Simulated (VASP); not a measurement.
The system is TiCo3.

```
Co Ti
1.0
     3.57100    0.00000    0.00000
     0.00000    3.57100    0.00000
     0.00000    0.00000    3.57100
Co Ti
3 1
Cartesian
  1.7855 1.7855 0.0000
  1.7855 0.0000 1.7855
  0.0000 1.7855 1.7855
  0.0000 0.0000 0.0000
```

| Quantity | Value |
| --- | --- |
| Program | VASP 6.6.1 |
| Task | relaxation of cell and atoms |
| Functional | BEEF-vdW |
| Potentials or basis | VASP PAW PBE potentials, release 64 (Co, Ti_sv) |
| Cutoff | 600 eV |
| k mesh | 8 × 8 × 8 |
| Occupations | fermi-dirac, width 0.05 eV |
| Spin | collinear spin, ferromagnetic start |
| Starting moments | [2.0, 2.0, 2.0, 1.0] μB |

At the start: pressure 7.2 GPa; volume 11.38 Å³/atom.

How do energy, volume and symmetry change on relaxing?

Over 3 steps the energy falls by 8.8 meV/atom and the volume is 11.79 Å³/atom (+3.6 %); space group Pm-3m (No. 221, to 0.05 Å); moment 2.64 μB per cell.

Step by step:
```csv
step,energy change (eV),largest force (eV/Å),pressure (GPa),volume (Å³)
1,0.0000,0.0000,7.18,45.54
2,0.0038,0.0000,-6.46,48.98
3,-0.0351,0.0000,0.02,47.16
```

Final structure:
```cif
data_structure
_symmetry_space_group_name_H-M 'P 1'
_symmetry_Int_Tables_number 1
_cell_length_a 3.6129
_cell_length_b 3.6129
_cell_length_c 3.6129
_cell_angle_alpha 90.000
_cell_angle_beta 90.000
_cell_angle_gamma 90.000
_cell_volume 47.16
loop_
_atom_site_label
_atom_site_type_symbol
_atom_site_fract_x
_atom_site_fract_y
_atom_site_fract_z
_atom_site_occupancy
Co1 Co 0.50000 0.50000 0.00000 1
Co2 Co 0.50000 0.00000 0.50000 1
Co3 Co 0.00000 0.50000 0.50000 1
Ti1 Ti 0.00000 0.00000 0.00000 1
```

Caveat: the PAW data sets were made with another functional, which shifts forces and pressure a little.

The BEEF-vdW cell relaxation behind this (4 atoms in its input) needed 5.1 min of wall time on one MPI rank of AMD EPYC 9R14 (Zen 4). Launch command: `mpirun -np 1 vasp_std > vasp.out`. The host was shared with other jobs.
